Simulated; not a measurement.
# TaF3 (Pm-3m): notebook

One crystal, TaF3, is run at these levels: r2SCAN, PBE, revPBE, BLYP; tasks: elastic constants, band structure.

All numbers are computed with an electronic-structure code; they aren't measurements. Logs are shortened: lines on timing, memory, paths and dates and some standing lists are left out, and cuts for length are marked.

### 1 Starting point

Symmetry: Pm-3m, No. 221, cubic system. Conventional cell: a = 3.901 Å, b = 3.901 Å, c = 3.901 Å, α = 90.00°, β = 90.00°, γ = 90.00°. Around Ta (site symmetry m-3m) lie 6 F at 1.95 Å. F (site symmetry 4/mmm) has 2 Ta at 1.95 Å as nearest neighbours.

### 2 Elastic constants, r2SCAN

The input, input.yaml:

```yaml
crystal:
  lattice:
    - [3.9012, 0.0, 0.0]
    - [0.0, 3.9012, 0.0]
    - [0.0, 0.0, 3.9012]
  atoms:
    - { symbol: Ta, position: [0.0, 0.0, 0.0] }
    - { symbol: F, position: [0.0, 0.0, 0.5] }
    - { symbol: F, position: [0.0, 0.5, 0.0] }
    - { symbol: F, position: [0.5, 0.0, 0.0] }
hamiltonian:
  xc: r2scan
  pseudopotentials: { kind: paw }
kpoints:
  mp_grid: { grid: [6, 6, 6] }
scf:
  occupations: { method: fermi_dirac, width: 0.05 }
output:
  forces: true
  stress: true
elastic:
  mode: relaxed_ion
  stencil: two_point
```

Potentials or basis: built-in PAW.

On the command line:

```console
$ dft run input.yaml --threads 2 --pin off --max-ram 5632MiB --backend cpu --events-out ev --progress --plain --runs-dir out
```

Output:

```text
Warning: RAYON_NUM_THREADS=2 ignored (pool sized by the plan → 2); use --threads N
Engine: dft, x86_64-unknown-linux-gnu
Pseudopotentials: kind: paw
Pseudopotential: Ta, paw, valence charge 13, recommended cutoff 500 eV (meta_gga), Ta.paw
Pseudopotential: F, paw, valence charge 7, recommended cutoff 500 eV (meta_gga), F.paw
Functional definition: r2SCAN
  parameter k0 = 0.174
  parameter k1 = 0.065
  parameter a1 = 4.9479
  exchange = r2scan_x(k0 = k0, k1 = k1, a1 = a1)
  correlation = r2scan_c
Crystal: 4 atoms, lattice volume = 59.374 Å³
Basis set: ecut = 500 eV, 1503 PW (Γ), exchange–correlation on 120×120×120 points (64 copies of the dense FFT grid, shifted against one another)
Bands: 21, of which v1, the nominal top of the filled ones, is band 17 counted from 1 (16 counted from 0)
Symmetry: 48 space group operations
Space group: Pm-3m (ITA 221), of the structure as read, at distance tolerance 3.9e-5 Å
k-points: 20 of 216
Non-local potential: Ta, projectors of the file, l = 0: 3, l = 1: 2, l = 2: 2, l = 3: 1
Non-local potential: F, projectors of the file, l = 0: 2, l = 1: 2, l = 2: 1
PAW form: soft (Blöchl's): semilocal exchange-correlation on the pseudo side does not see the compensation charge
PAW frozen core: Ta, regenerated for the run's functional (the file was generated under x = pbe(κ = 0.804, μ = 0.2195149727645171), c = pbe(β = 0.06672455060314922))
PAW frozen core: F, regenerated for the run's functional (the file was generated under x = pbe(κ = 0.804, μ = 0.2195149727645171), c = pbe(β = 0.06672455060314922))
PAW one-centre angular grid: Ta, 590 points (default); XC on 160 Gauss nodes
PAW one-centre angular grid: F, 302 points (default); XC on 160 Gauss nodes
Initial density: superposition of atomic densities (neutral atoms: chi_scale 0, normalization atom), corrected by the library's trained network
Initial wavefunctions: pseudopotential atomic-orbital guess
Functional: x = r2scan, c = r2scan; τ floored in thin density (d = 2e-4 eV/Å³)
SCF iter   1: F=—  HF=-12374.535339 eV  |F-HF|=—  |Δ(HF+E_count)|=         —  Δρ=6.88e-3  dr2=1.85e-2  dr2_τ=1.81e-1  ethr=1.77e-3  ⟨swp⟩=6.0  Hψ=2038  notcnv=0
preconditioner: auto → LDOS  [metal: Δε(μ)=0.036 eV  Ē_g=11.886 eV  σ=0.050 eV  W_gap=0.18  n_scr=18 (ndim 8)  ℏωp=21.6 eV  f_vac=0.264  D(μ)=3.01/eV (n_scr^D=26)  β→1.0]
SCF iter   2: F=—  HF=-12374.650496 eV  |F-HF|=—  |Δ(HF+E_count)|=   1.15e-1  Δρ=1.93e-3  dr2=2.57e-3  dr2_τ=2.06e-4  ethr=5.44e-5  ⟨swp⟩=2.5  Hψ=992  notcnv=0  defer=1
SCF iter   3: F=—  HF=-12374.650149 eV  |F-HF|=—  |Δ(HF+E_count)|=   3.47e-4  Δρ=1.04e-3  dr2=5.22e-4  dr2_τ=4.62e-5  ethr=7.56e-6  ⟨swp⟩=2.5  Hψ=666  notcnv=0  defer=1
SCF iter   4: F=—  HF=-12374.650107 eV  |F-HF|=—  |Δ(HF+E_count)|=   4.18e-5  Δρ=4.68e-4  dr2=7.96e-5  dr2_τ=7.51e-6  ethr=1.53e-6  ⟨swp⟩=2.0  Hψ=663  notcnv=0  defer=1
SCF iter   5: F=—  HF=-12374.650093 eV  |F-HF|=—  |Δ(HF+E_count)|=   1.46e-5  Δρ=1.39e-4  dr2=1.03e-5  dr2_τ=4.88e-7  ethr=2.34e-7  ⟨swp⟩=2.0  Hψ=715  notcnv=0  defer=1
SCF iter   6: F=—  HF=-12374.650087 eV  |F-HF|=—  |Δ(HF+E_count)|=   5.65e-6  Δρ=1.41e-5  dr2=1.29e-7  dr2_τ=8.96e-9  ethr=3.03e-8  ⟨swp⟩=2.4  Hψ=694  notcnv=0  defer=1
SCF iter   7: F=—  HF=-12374.650092 eV  |F-HF|=—  |Δ(HF+E_count)|=   5.38e-6  Δρ=1.80e-6  dr2=1.37e-9  dr2_τ=3.08e-10  ethr=3.80e-10  ⟨swp⟩=2.4  Hψ=767  notcnv=0  defer=1
SCF iter   8: F=—  HF=-12374.650092 eV  |F-HF|=—  |Δ(HF+E_count)|=  5.51e-10  Δρ=3.59e-7  dr2=7.20e-11  dr2_τ=6.29e-12  ethr=4.02e-12  ⟨swp⟩=2.4  Hψ=795  notcnv=0  defer=1
SCF iter   9: F=—  HF=-12374.650092 eV  |F-HF|=—  |Δ(HF+E_count)|=  3.64e-12  Δρ=2.13e-8  dr2=1.95e-13  dr2_τ=4.00e-14  ethr=2.12e-13 (applied; sched 1.00e-12)  ⟨swp⟩=2.3  Hψ=661  notcnv=0  defer=1
SCF iter  10: F=-12374.650092 eV  HF=-12374.650092 eV  |F-HF|=0.00e0  |Δ(HF+E_count)|=  7.28e-12  Δρ=2.41e-9  dr2=1.75e-15  dr2_τ=6.83e-16  ethr=1.00e-12  ⟨swp⟩=4.5  Hψ=1518  notcnv=0
SCF 1 converged in 10 iterations: F = -12374.650092 eV  dr2 = 1.75e-15
Initial density: handed on by an earlier stage of this run
Initial wavefunctions: those handed on with the density
iter 1 solved again at ethr=1.00e-12 eV; its pass at ethr=3.10e-3 eV (dr2=1.41e-14 eV) is discarded
[... 40 lines left out ...]
SCF iter   5: F=—  HF=-12374.650093 eV  |F-HF|=—  |Δ(HF+E_count)|=   1.03e-9  Δρ=3.26e-7  dr2=4.45e-11  dr2_τ=2.45e-12  ethr=7.28e-12  ⟨swp⟩=2.8  Hψ=1984  notcnv=0  defer=1
SCF iter   6: F=—  HF=-12374.650093 eV  |F-HF|=—  |Δ(HF+E_count)|=  2.00e-11  Δρ=5.74e-8  dr2=1.40e-12  dr2_τ=7.03e-14  ethr=1.31e-13 (applied; sched 1.00e-12)  ⟨swp⟩=2.7  Hψ=1906  notcnv=0  defer=1
SCF iter   7: F=—  HF=-12374.650093 eV  |F-HF|=—  |Δ(HF+E_count)|=  1.64e-11  Δρ=1.51e-8  dr2=1.22e-13  dr2_τ=8.71e-15  ethr=1.00e-12  ⟨swp⟩=5.0  Hψ=4322  notcnv=0
SCF iter   8: F=-12374.650093 eV  HF=-12374.650093 eV  |F-HF|=3.64e-12  |Δ(HF+E_count)|=  3.64e-12  Δρ=9.07e-9  dr2=3.31e-14  dr2_τ=2.40e-15  ethr=1.00e-12  ⟨swp⟩=4.0  Hψ=3590  notcnv=0
SCF 5 converged in 8 iterations: F = -12374.650093 eV  dr2 = 3.31e-14
iter 1 solved again at ethr=2.85e-11 eV; its pass at ethr=3.10e-3 eV (dr2=9.71e-9 eV) is discarded
SCF iter   1: F=—  HF=-12374.650099 eV  |F-HF|=—  |Δ(HF+E_count)|=         —  Δρ=1.83e-5  dr2=9.72e-9  dr2_τ=5.22e-9  ethr=2.85e-11  ⟨swp⟩=2.3  Hψ=5943  notcnv=0  defer=1
preconditioner: auto → LDOS  [metal: Δε(μ)=0.033 eV  Ē_g=11.768 eV  σ=0.050 eV  W_gap=0.16  n_scr=18 (ndim 8)  ℏωp=21.6 eV  f_vac=0.274  D(μ)=2.93/eV (n_scr^D=26)  β→1.0]
SCF iter   2: F=—  HF=-12374.650093 eV  |F-HF|=—  |Δ(HF+E_count)|=   6.27e-6  Δρ=1.38e-6  dr2=1.09e-9  dr2_τ=7.27e-11  ethr=2.85e-11  ⟨swp⟩=2.1  Hψ=1782  notcnv=0  defer=1
SCF iter   3: F=—  HF=-12374.650093 eV  |F-HF|=—  |Δ(HF+E_count)|=   1.08e-9  Δρ=6.72e-7  dr2=2.96e-10  dr2_τ=9.41e-12  ethr=3.21e-12  ⟨swp⟩=2.4  Hψ=1738  notcnv=0  defer=1
SCF iter   4: F=—  HF=-12374.650093 eV  |F-HF|=—  |Δ(HF+E_count)|=  9.46e-11  Δρ=2.84e-7  dr2=3.61e-11  dr2_τ=4.14e-12  ethr=8.70e-13 (applied; sched 1.00e-12)  ⟨swp⟩=2.2  Hψ=1746  notcnv=0  defer=1
SCF iter   5: F=—  HF=-12374.650093 eV  |F-HF|=—  |Δ(HF+E_count)|=  9.09e-12  Δρ=8.12e-8  dr2=1.88e-12  dr2_τ=2.30e-13  ethr=1.06e-13 (applied; sched 1.00e-12)  ⟨swp⟩=2.0  Hψ=1917  notcnv=0  defer=1
SCF iter   6: F=-12374.650093 eV  HF=-12374.650093 eV  |F-HF|=3.64e-12  |Δ(HF+E_count)|=  9.09e-12  Δρ=1.82e-8  dr2=8.71e-14  dr2_τ=1.54e-14  ethr=1.00e-12  ⟨swp⟩=3.6  Hψ=4825  notcnv=0
SCF 6 converged in 6 iterations: F = -12374.650093 eV  dr2 = 8.71e-14
SCF converged after 2 iterations
Free energy (F): -12374.650092 eV
Harris-Foulkes:  -12374.650092 eV  (|F-HF|=1.27e-11)
Internal energy: -12374.627346 eV  (E = F + TS)
E sigma→0 (E₀):  -12374.638719 eV
Entropy (-TS):   -0.022746 eV (-5.687 meV/atom)
Fermi energy:    10.248470 eV
--- Per-component energies (eV) ---
  E_band       = -405.119021
  E_kinetic    = 1004.085766
  E_local      = -3358.060467  (includes V_loc(G=0)·N_el)
  E_nonlocal   = 235.602368
  E_hartree    = 1289.293983
  E_xc         = -442.331660
  E_vxc        = -569.773506  (∫ρ·V_xc dr)
  E_paw        = -9034.947088  (= ΣΔE_a)
  E_vpaw       = -331.636416  (= ΣTr[D̂ρ^β])
  E_aug_tail   = 0.003385  (compensation charges beyond the density's cutoff)
  E_vtau       = 36.071882  (kinetic-family band-sum trace: ∫τ·v_τ [+ j·A + Jᵃ·Aᵃ] dr)
  E_ewald      = -2067.423180
  E_core_change = -0.850455  (= ΣΔE_core)
  E_smearing   = -0.022746  (= −TS)
  E_closure    = -0.000000  (closes the sum)
  Σ components = -12374.650092   (vs F -12374.650092, Δ=0.00e0)
--- Forces (eV/Å), atoms counted from 1 ---
  atom   1  Ta     0.00000000     0.00000000     0.00000000
  atom   2  F      0.00000000    -0.00000000     0.00000000
  atom   3  F      0.00000000     0.00000000     0.00000000
  atom   4  F      0.00000000    -0.00000000    -0.00000000
  max |Σ_I F_I| component: 3.41e-29 eV/Å
--- Stress (GPa, compression-positive) ---
       22.137939       0.000000       0.000000
        0.000000      22.137939      -0.000000
        0.000000      -0.000000      22.137939
  P = ⅓ Tr σ = 22.1379 GPa (221.379 kbar)
--- Band table (eV; the first three rows and the last of 20) ---
  k-point 0: bands = ["-61.9364", "-28.1417", "-28.1417", "-28.1417", "-20.6039", "-20.3296", "-20.3296", "-0.5624", "-0.5624", "-0.5624", "0.3314", "0.3314", "0.3314", "0.3985", "0.3985", "0.3985", "8.9798", "8.9798", "8.9798", "9.6945", "13.0918"]
  k-point 1: bands = ["-61.9360", "-28.2578", "-28.1401", "-28.1401", "-20.5400", "-20.3280", "-20.0775", "-1.0695", "-0.5517", "-0.5517", "0.0277", "0.1827", "0.1827", "0.2975", "0.3817", "0.3817", "9.0010", "9.3730", "9.3730", "10.1053", "13.1250"]
  k-point 2: bands = ["-61.9352", "-28.4726", "-28.1370", "-28.1370", "-20.5109", "-20.3250", "-19.4623", "-2.3687", "-0.5130", "-0.5130", "-0.2488", "-0.1398", "-0.1398", "0.2303", "0.3830", "0.3830", "9.0439", "10.1673", "10.1673", "11.1453", "13.1876"]
  k-point 19: bands = ["-61.9314", "-28.5587", "-28.5587", "-28.5587", "-19.1244", "-19.1244", "-19.1244", "-3.0235", "-3.0235", "-2.9250", "-1.7499", "-1.7499", "-1.7499", "0.9932", "0.9932", "0.9932", "11.9878", "11.9878", "11.9878", "13.5876", "18.0232"]
--- Elastic constants: 2 strain directions × 2 members + reference (group order 48) ---
  dense FFT box of the reference and of every strained cell: 30×30×30
  strains applied: 11, 23; error gains: componentwise 1.00 (the most a stress slope's error grows in a printed constant), spectral 1.73 (1 for all six strains in a standard setting)
  C = ∂σ_k/∂η_j (tension-positive GPa; Voigt order 11 22 33 23 13 12):
       466.345     78.537     78.537     -0.000     -0.000     -0.000
        78.537    466.345     78.537     -0.000     -0.000     -0.000
        78.537     78.537    466.345     -0.000     -0.000     -0.000
         0.000      0.000      0.000    -39.770     -0.000     -0.000
        -0.000     -0.000      0.000     -0.000    -39.770      0.000
        -0.000     -0.000      0.000     -0.000     -0.000    -39.770
  reference stress σ⁰ (GPa):    -22.138    -22.138    -22.138      0.000     -0.000     -0.000
  C* (energy form; C + prestress term) asymmetry max|C*_kj − C*_jk| = 5.790e-18 GPa — a small one proves nothing (zero by symmetry where the batch's group is 432, −43m or m−3m); a large one is finite-difference/SCF noise where every solve meets its electron count
  moduli (Voigt/Reuss/Hill, GPa): K = 207.81/207.81/207.81   G = 53.70/-76.78/-11.54   E = -35.28   ν = 0.528
  mechanically stable: NO (min eigenvalue of sym C = -39.77 GPa)
  strain η (Voigt 11):  stress-route row diagonal C_11 = 466.35 GPa, energy-path curvature d²(F+E_count+ΔE)/dδ²/Ω₀ = 466.65 GPa
         δ    σ_11 (GPa)             F (eV)   n_scf  n_hpsi   n_pw
    -2.000e-3     -23.0783      -12374.6333242      10   19818   1520   relax 0 steps, max|allowed force component| 2.47e-30 eV/Å
     2.000e-3     -21.2129      -12374.6661273       8   18087   1532   relax 0 steps, max|allowed force component| 5.85e-29 eV/Å
  strain η (Voigt 23):  stress-route row diagonal C_44 = -39.77 GPa, energy-path curvature d²(F+E_count+ΔE)/dδ²/Ω₀ = -28.47 GPa
         δ    σ_23 (GPa)             F (eV)   n_scf  n_hpsi   n_pw
    -2.000e-3       0.0795      -12374.6500930       8   24867   1528   relax 0 steps, max|allowed force component| 4.02e-29 eV/Å
     2.000e-3      -0.0795      -12374.6500930       6   18845   1528   relax 0 steps, max|allowed force component| 3.87e-29 eV/Å
```

Wall time 21 s (2 threads of Intel Xeon at 2.70GHz, shared host); peak memory 0.54 GiB.

What came out:

```yaml
Free_energy: -12374.6501 eV
Pressure: 22.1 GPa
Band_gap_on_the_k_mesh: none (metal or under the smearing width)
Elastic_constants_C11_C12_C44: 466, 79, -40 GPa
Voigt_bulk_modulus: 208 GPa
```

Levels at points of the mesh, in eV from the Fermi level:
| k point | band 13 | band 14 | band 15 | band 16 | band 17 | band 18 | band 19 | band 20 | band 21 |
| --- | --- | --- | --- | --- | --- | --- | --- | --- | --- |
| (0.00, 0.00, 0.00) | -9.92 | -9.85 | -9.85 | -9.85 | -1.27 | -1.27 | -1.27 | -0.55 | 2.84 |
| (0.00, 0.00, -0.50) | -10.58 | -10.05 | -9.86 | -9.86 | -1.18 | 0.33 | 0.33 | 2.19 | 2.48 |
| (0.00, -0.50, -0.50) | -10.35 | -10.29 | -10.29 | -9.26 | 0.43 | 0.43 | 1.43 | 3.62 | 4.49 |
| (-0.50, -0.50, -0.50) | -12.00 | -9.26 | -9.26 | -9.26 | 1.74 | 1.74 | 1.74 | 3.34 | 7.77 |

Elastic tensor in Voigt notation (GPa, in the Cartesian axes of the cell as first typed):
```
466  79  79   0   0   0
 79 466  79   0   0   0
 79  79 466   0   0   0
  0   0   0 -40   0   0
  0   0   0   0 -40   0
  0   0   0   0   0 -40
```

Caveat: the cell is more than 3 GPa from zero pressure, which shifts response properties; the elastic tensor has a negative eigenvalue, so either the cell is unstable as it stands or the mesh is too thin; so large a pressure means that the cell lies far from this level's equilibrium, or that cutoff or potentials fall short; the PAW data sets come from PBE, with cores solved anew for the run's functional, which leaves a small shift of forces and pressure. The run has no spin-orbit coupling, so splittings on Ta are missing.

### 3 Band structure, PBE

The input, input.yaml:

```yaml
crystal:
  lattice:
    - [3.9012, 0.0, 0.0]
    - [0.0, 3.9012, 0.0]
    - [0.0, 0.0, 3.9012]
  atoms:
    - { symbol: Ta, position: [0.0, 0.0, 0.0] }
    - { symbol: F, position: [0.0, 0.0, 0.5] }
    - { symbol: F, position: [0.0, 0.5, 0.0] }
    - { symbol: F, position: [0.5, 0.0, 0.0] }
hamiltonian:
  xc: pbe
  pseudopotentials: { kind: nc, accuracy: standard }
kpoints:
  mp_grid: { grid: [7, 7, 7] }
  band_path:
    path:
      - [[0.0, 0.0, 0.0], [0.0, 0.5, 0.0], [0.5, 0.5, 0.0], [0.0, 0.0, 0.0], [0.5, 0.5, 0.5], [0.0, 0.5, 0.0]]
      - [[0.5, 0.5, 0.0], [0.5, 0.5, 0.5]]
    npoints: 14
scf:
  occupations: { method: fermi_dirac, width: 0.05 }
  n_extra_bands: 10
output:
  forces: true
  stress: true
  eigenvalues: true
  fatbands: false
```

Potentials or basis: PseudoDojo standard (PBE files).

On the command line:

```console
$ dft run input.yaml --threads 2 --pin off --max-ram 5632MiB --backend cpu --events-out ev --progress --plain --runs-dir out
```

Output:

```text
Warning: RAYON_NUM_THREADS=2 ignored (pool sized by the plan → 2); use --threads N
scf.n_extra_bands = 10 over 17 filled bands (N_el = 34.0): the run solves 27 bands
[... 1 set-up line as earlier in the session ...]
Pseudopotentials: kind: nc
Pseudopotential: Ta, nc, valence charge 13, recommended cutoff 789.130201 eV (normal), Ta.nc.paw (PseudoDojo's, or run here from an input of PseudoDojo's; its table is named by hamiltonian.pseudopotentials.accuracy)
Pseudopotential: F, nc, valence charge 7, recommended cutoff 1142.878222 eV (normal), F.nc.paw (PseudoDojo's, or run here from an input of PseudoDojo's; its table is named by hamiltonian.pseudopotentials.accuracy)
Functional definition: PBE
  parameter kappa = 0.804
  parameter beta = 0.06672455060314922
  exchange = pbe_x(kappa = kappa, mu = beta*pi^2/3)
  correlation = pbe_c(beta = beta)
Crystal: 4 atoms, lattice volume = 59.374 Å³
Basis set: ecut = 1142.878222 eV, 5185 PW (Γ), exchange–correlation on 90×90×90 points (8 copies of the dense FFT grid, shifted against one another)
Bands: 27, of which v1, the nominal top of the filled ones, is band 17 counted from 1 (16 counted from 0)
[... 2 set-up lines as earlier in the session ...]
k-points: 20 of 343
Non-local potential: Ta, projectors of the file, l = 0: 2, l = 1: 2, l = 2: 2, l = 3: 2
[... 1 set-up line as earlier in the session ...]
[... 16 lines left out ...]
Harris-Foulkes:  -3786.127700 eV  (|F-HF|=6.28e-10)
Internal energy: -3786.094678 eV  (E = F + TS)
E sigma→0 (E₀):  -3786.111189 eV
Entropy (-TS):   -0.033022 eV (-8.256 meV/atom)
Fermi energy:    10.221436 eV
--- Per-component energies (eV) ---
  E_band       = -372.485131
  E_kinetic    = 1808.129772
  E_local      = -3856.282250  (includes V_loc(G=0)·N_el)
  E_nonlocal   = -88.064945
  E_hartree    = 1276.176346
  E_xc         = -858.630421
  E_vxc        = -788.620916  (∫ρ·V_xc dr)
  E_ewald      = -2067.423180
  E_smearing   = -0.033022  (= −TS)
  E_closure    = -0.000000  (closes the sum)
  Σ components = -3786.127700   (vs F -3786.127700, Δ=0.00e0)
--- Forces (eV/Å), atoms counted from 1 ---
  atom   1  Ta     0.00000000    -0.00000000    -0.00000000
  atom   2  F      0.00000000     0.00000000     0.00000000
  atom   3  F      0.00000000    -0.00000000    -0.00000000
  atom   4  F      0.00000000    -0.00000000    -0.00000000
  max |Σ_I F_I| component: 1.47e-28 eV/Å
--- Stress (GPa, compression-positive) ---
       24.743814       0.000000      -0.000000
        0.000000      24.743814       0.000000
        0.000000       0.000000      24.743814
  P = ⅓ Tr σ = 24.7438 GPa (247.438 kbar)
--- Band table (eV; the first three rows and the last of 20) ---
  k-point 0: bands = ["-60.0210", "-26.8437", "-26.8437", "-26.8437", "-18.8306", "-18.5229", "-18.5229", "-0.0025", "-0.0025", "-0.0025", "0.9252", "0.9252", "0.9252", "0.9427", "0.9427", "0.9427", "8.9960", "8.9960", "8.9960", "9.7270", "12.8517", "12.8517", "18.8427", "18.8427", "19.1981", "19.5955", "19.5955"]
  k-point 1: bands = ["-60.0207", "-26.9189", "-26.8426", "-26.8426", "-18.7732", "-18.5216", "-18.3553", "-0.3903", "0.0060", "0.0060", "0.6595", "0.8009", "0.8009", "0.8993", "0.9386", "0.9386", "9.0122", "9.2927", "9.2927", "10.0332", "12.8762", "13.3798", "17.3807", "19.0134", "19.2349", "19.6955", "19.6955"]
  k-point 2: bands = ["-60.0200", "-27.0790", "-26.8400", "-26.8400", "-18.7331", "-18.5188", "-17.8777", "-1.4862", "0.0357", "0.0357", "0.3909", "0.5196", "0.5196", "0.8417", "0.9423", "0.9423", "9.0490", "9.9618", "9.9618", "10.8164", "12.9292", "13.9924", "16.2581", "19.4341", "19.7888", "20.0539", "20.0539"]
  k-point 19: bands = ["-60.0164", "-27.1870", "-27.1865", "-27.1865", "-17.4573", "-17.4404", "-17.4404", "-2.3563", "-2.3563", "-2.3190", "-1.0950", "-1.0757", "-1.0757", "1.5324", "1.5324", "1.5495", "11.8034", "11.8476", "11.8476", "14.0283", "16.5610", "17.1664", "17.1664", "17.6901", "17.6901", "19.2054", "19.2054"]
```

bands.tsv:

```text
# k_distance	band_0	band_1	band_2	band_3	band_4	band_5	band_6	band_7	band_8	band_9	band_10	band_11	band_12	band_13	band_14	band_15	band_16	band_17	band_18	band_19	band_20	band_21	band_22	band_23	band_24	band_25	band_26
# fermi_ev = 10.221436
[... 99 lines left out ...]
6.030848	-70.237629	-37.424540	-37.424540	-37.420165	-27.618821	-27.602571	-27.602571	-12.703987	-12.690938	-12.653246	-11.377770	-11.367409	-11.367409	-8.643224	-8.643224	-8.637433	1.750158	1.750158	1.762378	3.682206	7.352180	7.449591	7.449706	7.449706	7.697627	8.284433	8.507610
6.088368	-70.237609	-37.424456	-37.424456	-37.424456	-27.602492	-27.602492	-27.602492	-12.703881	-12.703881	-12.672834	-11.377017	-11.377017	-11.377017	-8.637365	-8.637365	-8.637365	1.767781	1.767781	1.767781	3.665771	7.450458	7.450458	7.651983	7.651983	7.651983	8.280241	8.280241
```

Run time: 8.9 s. Hardware: 2 threads of Intel Xeon at 2.70GHz, shared host; peak memory 0.57 GiB.

Results:

```yaml
Free_energy: -3786.1277 eV
Pressure: 24.7 GPa
Band_gap_on_the_k_mesh: none (metal or under the smearing width)
```

Levels at the corners of the path, in eV from the Fermi level:
```tsv
point	band 13	band 14	band 15	band 16	band 17	band 18	band 19	band 20	band 21	band 22
Γ	-9.30	-9.28	-9.28	-9.28	-1.23	-1.23	-1.23	-0.49	2.63	2.63
X	-9.97	-9.43	-9.28	-9.28	-1.14	0.37	0.37	2.25	2.37	2.75
M	-9.81	-9.67	-9.67	-8.64	0.47	0.47	1.48	3.32	4.88	5.07
Γ	-9.30	-9.28	-9.28	-9.28	-1.23	-1.23	-1.23	-0.49	2.63	2.63
R	-11.38	-8.64	-8.64	-8.64	1.77	1.77	1.77	3.67	7.45	7.45
X	-9.97	-9.43	-9.28	-9.28	-1.14	0.37	0.37	2.25	2.37	2.75
M	-9.81	-9.67	-9.67	-8.64	0.47	0.47	1.48	3.32	4.88	5.07
R	-11.38	-8.64	-8.64	-8.64	1.77	1.77	1.77	3.67	7.45	7.45
```

Caveat: so large a pressure means that the cell lies far from this level's equilibrium, or that cutoff or potentials fall short; spin-orbit coupling is left out, which moves the levels of the heavy elements.

[end of part 1 of 2]
